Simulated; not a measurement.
**Sensitivity of the gradients in Ti₄Bi₂O₁₁ to the input**

Cell: a structure deposited in the COD, atoms as given.

Space group C2/m (No. 12); a = 14.6412, b = 3.8032, c = 10.1483 Å, β = 132.59°.

| site | Wyckoff | site symmetry | x | y | z |
| --- | --- | --- | --- | --- | --- |
| Ti1 | 4i | m | 0.6621 | 0.0000 | 0.2172 |
| Ti3 | 4i | m | 0.6204 | 0.0000 | 0.5333 |
| Bi | 4i | m | 0.1088 | 0.0000 | 0.8579 |
| O7 | 4i | m | 0.2006 | 0.0000 | 0.2418 |
| O9 | 4i | m | 0.8551 | 0.0000 | 0.4296 |
| O11 | 2b | 2/m | 0.5000 | 0.0000 | 0.0000 |
| O12 | 4i | m | 0.4369 | 0.0000 | 0.3333 |
| O14 | 4i | m | 0.6225 | 0.0000 | 0.3497 |
| O16 | 4i | m | 0.7109 | 0.0000 | 0.0551 |

One atom of each set is listed; the run and its k-mesh use a cell of 17 atoms with edges of 7.56, 7.56, 10.15 Å.

Reference run. Method: Kohn–Sham DFT, PBE, plane waves and PAW, scalar-relativistic, 420 eV cutoff, Γ-centred 7×7×4 k-points, Fermi–Dirac smearing 0.02 eV.

Q: The input is changed as follows: `hamiltonian.hubbard`: not typed → {sites: [{species: Ti, l: d, u_eff: 1.0}], double_counting: amf}. What happens to V_zz (10²¹ V/m²) and η?

A: 

```csv
site,V_zz reference,η reference,V_zz changed,η changed
Ti1,0.62,0.64,0.62,0.64
Ti3,2.57,0.10,2.57,0.10
Bi,-49.2,0.56,-49.2,0.56
O7,-2.50,0.63,-2.58,0.61
O9,-2.52,0.08,-2.62,0.12
O11,-1.97,0.29,-1.97,0.14
O12,-3.02,0.72,-2.91,0.71
O14,1.01,0.38,1.17,0.28
O16,4.46,0.49,4.46,0.48
```

The largest change of V_zz is on O14, from 1.01 to 1.17. In per cent, |V_zz| changes by -1 to 0 on Ti, 0 on Bi, -4 to +16 on O (all sites that start above 0.5). Where |V_zz| stays above 0.1, η moves most on O11, from 0.29 to 0.14. SCF iterations: 10 and 13.

On the reference run: At this cell the principal stresses reach 5 GPa in size with PBE, which can matter for small gradients. The largest force is 0.5 eV/Å, so the atoms aren't at the calculated equilibrium and relaxing them would move these values. Spin–orbit coupling is left out, which by the program's warning shifts gradients at and beside heavy atoms such as Bi by some per cent, and by up to a factor of two.

Of two timed runs behind this (inputs of 17 atoms), the shorter took 2 min of wall time and the longer 2.9 min, on one thread of Arm Neoverse V1. Launch command: `dft run input.yaml --threads 1 --pin off --max-ram 3072MiB --backend cpu --events-out ev --progress --plain --runs-dir out`. The hosts were shared, so the times are rough. The program was a development build.
